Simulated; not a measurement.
## InPt3 (Pm-3m): electronic heat capacity and spin susceptibility from the density of states

Method: DFT r2SCAN, scalar-relativistic, plane waves, PAW.

Settings: cutoff 500 eV, Γ-centred mesh 10×10×10 on the computed 4-atom cell, Gaussian smearing of 0.10 eV; no spin polarisation.

Relaxed cell: Pm-3m, a = 4.014 Å, b = 4.014 Å, c = 4.014 Å, α = 90.00°, β = 90.00°, γ = 90.00°, 4 atoms in the primitive cell. Whether it is the stable form of this composition wasn't checked.

The density of states at the Fermi level is 3.297 states/eV in the cell of 4 atoms (1 formula unit; both spins, tetrahedra on a 15×15×15 mesh). Averaged over bins of 0.1 eV the density runs from 2.1 to 3.6 states/eV within 0.2 eV of the Fermi level, so the figure hangs on the exact place of that level.

Problem. What Sommerfeld coefficient and Pauli susceptibility does this give?

Solution. Per formula unit N(E_F) = 3.297 states/eV. γ = (π²/3) k_B² N(E_F) N_A = 2.357 mJ/(mol K²) per state/eV, so γ = 7.8 mJ/(mol K²), a mole of formula units. χ_P = μ_B² N(E_F) N_A = 3.23×10⁻⁵ emu/mol per state/eV gives 10.7×10⁻⁵ emu/mol. This is the bare band result: a measured γ of the same phase is as a rule larger by a factor 1 + λ from phonons and spin fluctuations, the spin part of χ is larger by the Stoner factor, and a measured χ also holds orbital and core terms. N(E_F) at one energy is sensitive to the mesh where the density of states has sharp peaks.

Spin-orbit coupling is left out, which matters for the bands of heavy elements.

Cost: 1 run of about 1.3 core-minutes, on Arm Neoverse V1 (shared hosts).